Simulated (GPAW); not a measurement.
Li:

```
Li
1.0
    -1.75465    1.75465    1.75465
     1.75465   -1.75465    1.75465
     1.75465    1.75465   -1.75465
Li
1
Direct
  0.00000 0.00000 0.00000
```

- Program: GPAW 26.7.0
- Task: relaxation of cell and atoms
- Functional: PBEsol
- Dispersion: D4
- Potentials or basis: PAW data sets generated in the run's folder for this functional
- Cutoff: 800 eV
- Basis: pw
- k mesh: 11 × 11 × 11
- Occupations: fermi-dirac, width 0.05 eV
- Spin: no spin polarisation

At the start: pressure -0.9 GPa; volume 21.61 Å³/atom.

Q: How do energy, volume and symmetry change on relaxing?

A: Over 3 steps the energy falls by 4.1 meV/atom and the volume is 20.09 Å³/atom (-7.0 %); space group Im-3m (No. 229, to 0.05 Å).

The path:
```csv
step,energy change (eV),largest force (eV/Å),pressure (GPa),volume (Å³)
1,0.0000,0.0000,-0.86,21.61
2,-0.0006,0.0000,-0.81,21.50
3,-0.0041,0.0000,0.04,20.09
```

Final structure:
```
CELL_PARAMETERS angstrom
-1.71249 1.71249 1.71249
1.71249 -1.71249 1.71249
1.71249 1.71249 -1.71249
ATOMIC_POSITIONS crystal
Li 0.00000 0.00000 0.00000
```

The cell as given is a measured one (21.61 Å³/atom); PBEsol+D4 puts the equilibrium volume -7.0 % from it, thermal expansion not counted.

Caveat: the real-space grid changes only in steps as the cell moves; pairwise dispersion overbinds metals, which lowers pressure and volume.

Cost: the PBEsol+D4 cell relaxation behind this needed 16 s on one thread of Arm Neoverse V1. The host was shared, so the time is rough.
